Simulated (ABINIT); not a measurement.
# FeGe2 (I4/mcm) in ABINIT: reference runs

Reference runs on FeGe2: the cell as given.

Everything below comes from runs of ABINIT 10.8.3 (patched build). Logs are shortened: lines on timing, memory, paths and dates and some standing lists are left out, and cuts for length are marked. The log counts tension as positive stress, the text compression.

### Step 1. The crystal as given

The structure is tetragonal, space group I4/mcm (No. 140). Conventional cell: a = 5.919 Å, b = 5.919 Å, c = 4.903 Å, α = 90.00°, β = 90.00°, γ = 90.00°. Around Ge (site symmetry m2m) lie 4 Fe at 2.55 Å and 3 Ge at 2.59 to 2.92 Å. Fe (site symmetry 422) has 2 Fe at 2.45 Å and 8 Ge at 2.55 Å as nearest neighbours.

The cell is a database's computed one.

### Step 2. Single point, PBEsol, collinear spin, ferromagnetic start

run.abi reads:

```
# Pseudopotentials
pp_dirpath "./"
pseudos "Ge.GGA_PBE-JTH.xml, Fe.GGA_PBE-JTH.xml"

# Structure
acell 3*1.0
rprim
    -5.5927513555     5.5927513555     4.6324803100
     5.5927513555    -5.5927513555     4.6324803100
     5.5927513555     5.5927513555    -4.6324803100
ntypat 2
znucl 32 26
natom 6
typat 1 1 1 1 2 2
xred
     0.8451073900     0.3451073900     0.1902147800
     0.6548926100     0.8451073900     0.5000000000
     0.3451073900     0.1548926100     0.5000000000
     0.1548926100     0.6548926100     0.8097852200
     0.2500000000     0.2500000000     0.0000000000
     0.7500000000     0.7500000000     0.0000000000

# Plane-wave basis
ecut 26.0
pawecutdg 48.0
pawxcdev 0

# k points
kptopt 1
ngkpt 7 7 7
nshiftk 1
shiftk 0.0 0.0 0.0

# Exchange and correlation
ixc -116133

# Bands and occupations
nband 55
occopt 3
tsmear 0.05 eV

# Spin
nsppol 2
spinat
     0.0000000000     0.0000000000     0.0000000000
     0.0000000000     0.0000000000     0.0000000000
     0.0000000000     0.0000000000     0.0000000000
     0.0000000000     0.0000000000     0.0000000000
     0.0000000000     0.0000000000     3.0000000000
     0.0000000000     0.0000000000     3.0000000000

# SCF cycle
nstep 100
tolvrs 1.0e-9

# Output
iomode 3
prtwf 0
prtden 0
prteig 0
prtebands 0
enunit 1
```

Potentials or basis: JTH PAW PBE v2.0.

Launch:

```
mpirun --bind-to none -np 4 abinit run.abi > log 2>&1
```

run.abo:

```text
.Version 10.8.3 of ABINIT
 Symmetries : space group I4/m c m (#140); Bravais tI (body-center tetrag.)
================================================================================
 Values of the parameters that define the memory need of the present run
     intxc =       0    ionmov =       0      iscf =      17    lmnmax =      18
     lnmax =       6     mgfft =      45  mpssoang =       3    mqgrid =    3001
     natom =       6  nloc_mem =       2    nspden =       2   nspinor =       1
    nsppol =       2      nsym =      16    n1xccc =       1    ntypat =       2
    occopt =       3   xclevel =       2
       mpw =        3698          nfft =       91125          nkpt =          40
Pmy_natom=         2
 PAW method is used; the additional fine FFT grid is defined by:
   mgfftf=        60    nfftf =    216000
================================================================================
================================================================================

--------------------------------------------------------------------------------
------------- Echo of variables that govern the present computation ------------
--------------------------------------------------------------------------------
 -outvars: echo values of preprocessed input variables --------
            acell      1.0000000000E+00  1.0000000000E+00  1.0000000000E+00 Bohr
              amu      7.26100000E+01  5.58470000E+01
             ecut      2.60000000E+01 Hartree
           enunit           1
              ixc     -116133
         kptrlatt        7    0    0      0    7    0      0    0    7
          kptrlen      6.41627840E+01
            natom           6
            nband          55
            ngfft          45      45      45
          ngfftdg          60      60      60
             nkpt          40
           nspden           2
           nsppol           2
            nstep         100
             nsym          16
           ntypat           2
           occopt           3
        pawecutdg      4.80000000E+01 Hartree
         pawxcdev           0
           prtden           0
        prtebands           0
           prteig           0
            prtwf           0
            rprim     -5.5927513555E+00  5.5927513555E+00  4.6324803100E+00
                       5.5927513555E+00 -5.5927513555E+00  4.6324803100E+00
                       5.5927513555E+00  5.5927513555E+00 -4.6324803100E+00
          spgroup         140
           spinat      0.0000000000E+00  0.0000000000E+00  0.0000000000E+00
                       0.0000000000E+00  0.0000000000E+00  0.0000000000E+00
                       0.0000000000E+00  0.0000000000E+00  0.0000000000E+00
                       0.0000000000E+00  0.0000000000E+00  0.0000000000E+00
                       0.0000000000E+00  0.0000000000E+00  3.0000000000E+00
                       0.0000000000E+00  0.0000000000E+00  3.0000000000E+00
           tolvrs      1.00000000E-09
           tsmear      1.83746611E-03 Hartree
            typat      1  1  1  1  2  2
           useylm           1
           xangst     -9.1682688053E-01  2.0427296810E+00  2.4514030083E+00
                       2.0427296810E+00  9.1682688053E-01  2.4514030083E+00
                       9.1682688053E-01  2.0427296810E+00 -9.8921686176E-17
                       3.8763834421E+00  9.1682688053E-01  1.9106576449E-16
                       1.1441021140E-17  1.1441021140E-17  1.2257015042E+00
                       1.5182400807E-16 -8.3177881230E-17  3.6771045125E+00
            xcart     -1.7325517091E+00  3.8601996464E+00  4.6324803100E+00
                       3.8601996464E+00  1.7325517091E+00  4.6324803100E+00
                       1.7325517091E+00  3.8601996464E+00 -1.8693489479E-16
                       7.3253030646E+00  1.7325517091E+00  3.6106196693E-16
                       2.1620396556E-17  2.1620396556E-17  2.3162401550E+00
                       2.8690579459E-16 -1.5718341526E-16  6.9487204650E+00
             xred      8.4510739000E-01  3.4510739000E-01  1.9021478000E-01
                       6.5489261000E-01  8.4510739000E-01  5.0000000000E-01
                       3.4510739000E-01  1.5489261000E-01  5.0000000000E-01
                       1.5489261000E-01  6.5489261000E-01  8.0978522000E-01
                       2.5000000000E-01  2.5000000000E-01  3.8657889796E-18
                       7.5000000000E-01  7.5000000000E-01  1.1597366939E-17
            znucl       32.00000   26.00000

================================================================================

 chkinp: Checking input parameters for consistency.

================================================================================
== DATASET  1 ==================================================================

--- !DatasetInfo
[... 157 lines left out ...]
    1     -0.91682688052830     2.04272968104136     2.45140300834580
    2      2.04272968104136     0.91682688052830     2.45140300834580
    3      0.91682688052830     2.04272968104136    -0.00000000000000
    4      3.87638344209797     0.91682688052830     0.00000000000000
    5      0.00000000000000     0.00000000000000     1.22570150417290
    6      0.00000000000000    -0.00000000000000     3.67710451251871

 cartesian forces (hartree/bohr) at end:
    1     -0.00214316747086    -0.00214316747086    -0.00000000000000
    2     -0.00214316747086     0.00214316747086    -0.00000000000000
    3      0.00214316747086    -0.00214316747086     0.00000000000000
    4      0.00214316747086     0.00214316747086     0.00000000000000
    5     -0.00000000000000     0.00000000000000    -0.00000000000000
    6     -0.00000000000000     0.00000000000000    -0.00000000000000
 frms,max,avg= 1.4287783E-03 2.1431675E-03   0.000E+00  0.000E+00  0.000E+00 h/b

 cartesian forces (eV/Angstrom) at end:
    1     -0.11020610237436    -0.11020610237436    -0.00000000000000
    2     -0.11020610237436     0.11020610237436    -0.00000000000000
    3      0.11020610237436    -0.11020610237436     0.00000000000000
    4      0.11020610237436     0.11020610237436     0.00000000000000
    5     -0.00000000000000     0.00000000000000    -0.00000000000000
    6     -0.00000000000000     0.00000000000000    -0.00000000000000
 frms,max,avg= 7.3470735E-02 1.1020610E-01   0.000E+00  0.000E+00  0.000E+00 e/A
 length scales=  1.000000000000  1.000000000000  1.000000000000 bohr
              =  0.529177210544  0.529177210544  0.529177210544 angstroms
 Fermi (or HOMO) energy (eV) =  10.80120   Average Vxc (eV)= -11.74269
 Eigenvalues (   eV  ) for nkpt=  40  k points, SPIN UP:
 kpt#   1, nband= 55, wtk=  0.00292, kpt=  0.0000  0.0000  0.0000 (reduced coord)
 -76.60408  -76.56714  -43.18258  -42.88453  -42.69173  -42.69173  -42.65920  -42.65920
 -13.85840  -13.84337  -13.83810  -13.82212  -13.80848  -13.80848  -13.80358  -13.80358
 -13.77696  -13.76143  -13.75262  -13.75262  -13.75111  -13.73353  -13.72807  -13.72807
 -13.72324  -13.68612  -13.68612  -13.68574   -2.74611    3.35400    4.33881    4.33881
   6.52987    6.52987    6.77631    6.83030    7.43489    8.09195    8.36673    8.36673
   8.55394    8.85225    9.31691    9.55775    9.73196    9.73196   10.92919   10.92919
  11.19431   11.28195   15.18655   16.10475   16.10475   16.11541   17.67264
 prteigrs : prtvol=0 or 1, do not print more k-points.

 Eigenvalues (   eV  ) for nkpt=  40  k points, SPIN DOWN:
 kpt#   1, nband= 55, wtk=  0.00292, kpt=  0.0000  0.0000  0.0000 (reduced coord)
 -75.08832  -75.04993  -41.49318  -41.32639  -41.32639  -41.29206  -41.29206  -41.17463
 -13.86484  -13.85027  -13.84403  -13.83010  -13.81819  -13.81819  -13.80953  -13.80953
 -13.78992  -13.77398  -13.76050  -13.76050  -13.75667  -13.74142  -13.73632  -13.73632
 -13.73453  -13.69850  -13.69850  -13.69666   -2.77667    3.39141    4.51955    4.51955
   6.72501    6.72501    6.86058    7.11960    7.70938    8.35634    8.35634    8.78409
   8.89063    9.01701   10.31976   10.40971   11.45874   11.45874   11.89789   12.03012
  12.03012   12.25754   15.72977   16.13076   16.13076   16.42886   17.97872
 prteigrs : prtvol=0 or 1, do not print more k-points.

--- !EnergyTerms
iteration_state     : {dtset: 1, }
comment             : Components of total free energy in Hartree
kinetic             :  5.10222697065429E+01
hartree             :  1.18676712047378E+02
xc                  : -1.61336156082268E+01
Ewald energy        : -4.00230411645460E+02
psp_core            :  2.17439799383670E+01
local_psp           : -3.74010137363194E+02
PAW spherical_terms : -3.20495272373491E+01
internal            : -6.30980730161942E+02
'-kT*entropy'       : -8.65866684665890E-04
total_energy        : -6.30981596028627E+02
total_energy_eV     : -1.71698839236405E+04
...

--- !EnergyTermsDC
iteration_state     : {dtset: 1, }
comment             : '"Double-counting" decomposition of free energy'
band_energy         : -4.21746704846236E+01
Ewald energy        : -4.00230411645460E+02
psp_core            :  2.17439799383670E+01
xc_dc               : -1.14100215204527E+02
PAW spherical_terms : -9.62194094607435E+01
internal            : -6.30980726856988E+02
'-kT*entropy'       : -8.65866684665890E-04
total_energy_dc     : -6.30981592723672E+02
total_energy_dc_eV  : -1.71698838337081E+04
...

--- !EnergyTermsWithPAWCore
iteration_state     : {dtset: 1, }
comment             : 'Components of total free energy, including PAW core contributions'
Total energy        : -1.09331809211676E+04
Total energy DC     : -1.09331809178627E+04
Total energy (eV)   : -2.97507008943082E+05
Total energy DC (eV): -2.97507008853150E+05
...

 Cartesian components of stress tensor (hartree/bohr^3)
  sigma(1 1)=  1.98113943E-04  sigma(3 2)=  0.00000000E+00
  sigma(2 2)=  1.98113943E-04  sigma(3 1)=  0.00000000E+00
  sigma(3 3)=  1.30725665E-04  sigma(2 1)=  0.00000000E+00

-Cartesian components of stress tensor (GPa)         [Pressure= -5.1678E+00 GPa]
- sigma(1 1)=  5.82871343E+00  sigma(3 2)=  0.00000000E+00
- sigma(2 2)=  5.82871343E+00  sigma(3 1)=  0.00000000E+00
- sigma(3 3)=  3.84608185E+00  sigma(2 1)=  0.00000000E+00

== END DATASET(S) ==============================================================
================================================================================

 -outvars: echo values of variables after computation  --------
            acell      1.0000000000E+00  1.0000000000E+00  1.0000000000E+00 Bohr
           etotal     -6.3098159272E+02
            fcart     -2.1431674709E-03 -2.1431674709E-03 -5.0440949245E-20
                      -2.1431674709E-03  2.1431674709E-03 -5.9159626668E-19
                       2.1431674709E-03 -2.1431674709E-03  6.3876911760E-19
                       2.1431674709E-03  2.1431674709E-03  1.5306424178E-20
                      -1.4456028966E-19  1.4810312453E-30 -6.0191629216E-21
                      -1.4456028966E-19  1.6220818401E-30 -6.0191629226E-21
            rprim     -5.5927513555E+00  5.5927513555E+00  4.6324803100E+00
                       5.5927513555E+00 -5.5927513555E+00  4.6324803100E+00
                       5.5927513555E+00  5.5927513555E+00 -4.6324803100E+00
           strten      1.9811394267E-04  1.9811394267E-04  1.3072566500E-04
                       0.0000000000E+00  0.0000000000E+00  0.0000000000E+00
           xangst     -9.1682688053E-01  2.0427296810E+00  2.4514030083E+00
                       2.0427296810E+00  9.1682688053E-01  2.4514030083E+00
                       9.1682688053E-01  2.0427296810E+00 -9.8921686176E-17
                       3.8763834421E+00  9.1682688053E-01  1.9106576449E-16
                       1.1441021140E-17  1.1441021140E-17  1.2257015042E+00
                       1.5182400807E-16 -8.3177881230E-17  3.6771045125E+00
             xred      8.4510739000E-01  3.4510739000E-01  1.9021478000E-01
                       6.5489261000E-01  8.4510739000E-01  5.0000000000E-01
                       3.4510739000E-01  1.5489261000E-01  5.0000000000E-01
                       1.5489261000E-01  6.5489261000E-01  8.0978522000E-01
                       2.5000000000E-01  2.5000000000E-01  3.8657889796E-18
                       7.5000000000E-01  7.5000000000E-01  1.1597366939E-17
 Calculation completed.
```

Wall time 11 min (4 MPI ranks of Intel Xeon Platinum 8375C at 2.90GHz (Ice Lake), shared host); peak memory 1.2 GiB.

What came out:

- Free energy: -17169.8838 eV
- Pressure: -5.2 GPa
- Largest force: 0.156 eV/Å
- Band gap on the k mesh: none (metal or under the smearing width)
- Net moment: 2.41 μB per cell
- Site moments: Ge -0.04; Fe +1.33 μB
- Valence electrons inside the program's atomic spheres: Ge 12.32; Fe 14.50

Forces on the atoms (eV/Å):
```
Ge  -0.110 -0.110  0.000
Ge  -0.110  0.110  0.000
Ge   0.110 -0.110  0.000
Ge   0.110  0.110  0.000
Fe   0.000  0.000  0.000
Fe   0.000  0.000  0.000
```

Stress tensor (GPa, compression positive):
```
-5.83  0.00  0.00
 0.00 -5.83  0.00
 0.00  0.00 -3.85
```

Levels at points of the mesh, in eV from the Fermi level:
Spin up:
```
           k point  band 41  band 42  band 43  band 44  band 45  band 46  band 47  band 48  band 49  band 50
(0.00, 0.00, 0.00)    -2.25    -1.95    -1.48    -1.24    -1.07    -1.07     0.13     0.13     0.39     0.48
```
Spin down:
```tsv
k point	band 41	band 42	band 43	band 44	band 45	band 46
(0.00, 0.00, 0.00)	-1.91	-1.78	-0.48	-0.39	0.66	0.66
```

Caveat: the PAW data sets were made with another functional, which shifts forces and pressure a little.
